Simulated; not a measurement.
Runs of the program on MnS. Symmetry: F-43m, No. 216, cubic system. The conventional cell has a = 4.947 Å, b = 4.947 Å, c = 4.947 Å, α = 90.00°, β = 90.00°, γ = 90.00°. Mn (site symmetry -43m) has 4 S at 2.14 Å as nearest neighbours. S (site symmetry -43m) has 4 Mn at 2.14 Å as nearest neighbours. The cell is a database's computed one.

| level | gap on the mesh (eV) | pressure (GPa) | moment (μB) | relaxed volume (Å³/atom) |
| --- | --- | --- | --- | --- |
| r2SCAN+rVV10 | 0.65 | 0.0 | 5.00 | 22.25 |
| r2SCAN+D3(BJ)-ATM | 0.68 | 0.0 | 5.00 | (c) |
| r2SCAN+D4 | (a) | 0.0 | 5.00 | 22.25 |
| r2SCAN+D3(BJ) | 0.66 | 0.0 | 5.00 | 22.15 |
| r2SCAN | 0.76 | 0.0 | 5.00 | (b) |

Alike in all rows: task relaxation of cell and atoms; potentials or basis built-in PAW; spin collinear, ferromagnetic start; cell relaxed; k mesh 9 × 9 × 9; cutoff (eV) 500; smearing fermi-dirac 0.05 eV.

Question: Fill in the values left out.

Answer: (a) 0.69; (b) 22.51; (c) 22.23.

Caveats: the magnetic or orbital state may not be the lowest; the volume moved by over 15 %; odd divisions of the mesh miss points on the zone boundary, where band edges often lie, so the gap on the mesh can be too wide; the plane-wave basis is chosen anew once the cell has moved, so the energies of steps on either side of that aren't comparable; a cell with one magnetic atom can't hold antiferromagnetic order, which such compounds often take; the PAW data sets come from PBE, with cores solved anew for the run's functional, which leaves a small shift of forces and pressure; the dispersion damping was fitted for another functional or another form of the correction (some runs).

A k mesh can miss the band edges.

Cost: 5 timed runs behind this (inputs of 2 atoms) took 69 to 88 s of wall time each (median 73 s), on 2 threads of Intel Xeon Platinum 8259CL (Skylake/Cascade Lake). For example: r2SCAN+D3(BJ) cell relaxation, 69 s; r2SCAN cell relaxation, 72 s; r2SCAN+D4 cell relaxation, 73 s. Launch command: `dft run input.yaml --threads 2 --pin off --max-ram 5632MiB --backend cpu --events-out ev --progress --plain --runs-dir out`. This isn't a like-for-like benchmark. The hosts were shared with other jobs. The program was a development build.
